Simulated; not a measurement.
## Bi2Pd (C2/m): electronic heat capacity and spin susceptibility from the density of states

Method: DFT r2SCAN, scalar-relativistic, plane waves, PAW.

Cutoff 500 eV; k points 10×10×6 on the computed 6-atom cell (Γ-centred); Gaussian smearing, width 0.10 eV; no spin polarisation.

Relaxed cell: C2/m, a = 12.858 Å, b = 4.302 Å, c = 5.731 Å, α = 90.00°, β = 103.50°, γ = 90.00°, 6 atoms in the primitive cell. Whether it is the stable form of this composition wasn't checked.

The density of states at the Fermi level is 2.048 states/eV in the cell of 6 atoms (2 formula units; both spins, tetrahedra on a 15×15×9 mesh).

Question: What Sommerfeld coefficient and Pauli susceptibility does this give?

Answer: Per formula unit N(E_F) = 1.024 states/eV. γ = (π²/3) k_B² N(E_F) N_A = 2.357 mJ/(mol K²) per state/eV, so γ = 2.4 mJ/(mol K²), a mole of formula units. χ_P = μ_B² N(E_F) N_A = 3.23×10⁻⁵ emu/mol per state/eV gives 3.3×10⁻⁵ emu/mol. This is the bare band result: a measured γ of the same phase is as a rule larger by a factor 1 + λ from phonons and spin fluctuations, the spin part of χ is larger by the Stoner factor, and a measured χ also holds orbital and core terms. N(E_F) at one energy is sensitive to the mesh where the density of states has sharp peaks.

Spin-orbit coupling is left out, which matters for the bands of heavy elements.

Run time: a run of the r2SCAN single point behind this (6 atoms in its input) took 6.6 min of wall time on one thread of Intel Xeon 6975P-C (Granite Rapids). The command was `dft run input.yaml --threads 1 --pin off --max-ram 2560MiB --backend cpu --events-out ev --progress --plain --runs-dir out`. The host was shared with other jobs. The program was a development build.
